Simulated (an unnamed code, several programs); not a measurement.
Li₃Bi (Fm-3m) from a database of computed structures, relaxed with r2SCAN in the unnamed code (plane waves, PAW): it is cubic, Fm-3m (No. 225); a = 6.701 Å in the conventional setting, 18.81 Å³ an atom. Around Li lie 4 Li at 2.90 Å and 4 Bi at 2.90 Å; around Li lie 8 Li at 2.90 Å and 6 Bi at 3.35 Å; around Bi lie 14 Li at 2.90–3.35 Å. The cell was then scaled with its shape and fractional coordinates held. No spin polarisation and no zero-point or thermal motion.

```csv
V (Å³/atom),E (meV/atom)
17.681,6.92
18.809,0.00
19.374,1.50
19.938,5.71
```

(1) Pass a cubic E = c₀ + c₁u + c₂u² + c₃u³, with u = V − 18.951 Å³, through these points.

(2) Where is the minimum, and what bulk modulus follows?

(3) Predict the energy and the pressure at the withheld volume, 18.245 Å³.

Answers

(1) c₀ = 0.10, c₁ = +1.368, c₂ = 4.784, c₃ = -0.4128 (meV and Å³).

(2) dE/du = 0 at u = -0.140, so V₀ = 18.81 Å³. B = V₀ d²E/dV² = 18.81 × (2c₂ + 6c₃u) = 18.81 × 9.915 = 187 meV/Å³, and 1 meV/Å³ is 0.16022 GPa: 30 GPa. A third-order Birch-Murnaghan fit to all five points gives 18.81 Å³ and 30 GPa.

(3) With u = -0.706: E ≈ 1.66 meV and P = −dE/dV ≈ +0.96 GPa. The run gives 1.64 meV and, from its stress, +0.96 GPa.

Time and hardware: 5 of the runs behind this (r2SCAN single point; inputs of 4 atoms) needed 2.2 to 2.3 s of wall time each (median 2.3 s), on 2 threads of Arm Neoverse V1. Launch command: `dft run input.yaml --threads 2 --pin off --max-ram 2764MiB --backend cpu --events-out ev --progress --plain --runs-dir out`. The hosts were shared with other jobs. The unnamed code was a development build.
